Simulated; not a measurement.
# VN: strain energy, fitted

VN, P-6m2, a = 2.740 Å, c = 2.646 Å. This isn't the usual stable structure of the compound. The program: PBE, PAW, 420 eV, Γ-centred 24×24×20 mesh on 2 atoms, Gaussian smearing 0.10 eV; no spin polarisation. Series: biaxial strain in the a-b plane, c and atoms relaxed; x is the strain in per cent. y is the free energy over the unstrained cell, V0 = 8.599 Å³/atom.

```tsv
x (%)	y (meV/atom)
-4.5	93.42
-3.0	40.16
-1.5	9.73
0.0	0.00
1.5	8.96
3.0	34.76
4.5	?
```

**Question.** Fit y = c2 x² + c3 x³ to the other rows, turn c2 into a modulus, and predict the missing energy.

**Answer.** Least squares on the rows shown. y = 4.1619 x² − 0.10031 x³. In eV per unit strain² c2 is 41.62; M is the biaxial modulus (E = M V0 ε²): 41.62 × 160.2 / (8.599) = 775 GPa. At x = 4.5 the fit asked for gives 75.14 meV/atom. The run gave 75.61 meV/atom, so the fit is 0.47 meV/atom too low, 0.5 % of the span of the series, against an rms of 0.03 meV/atom on the fitted rows. The row lies outside the fitted range. With a term in x⁴ added, a fit to the same known rows predicts 75.18 meV/atom, no real gain.

Wall times with 2 atoms in the input, where recorded: PBE single point, 12 s on one thread of Arm Neoverse V1; PBE cell relaxation (6 runs), 64 to 82 s each on one thread of Intel Xeon Platinum 8488C (Sapphire Rapids). Each time covers all that its run computed. The hosts were shared, so the times are rough. The program was a development build.
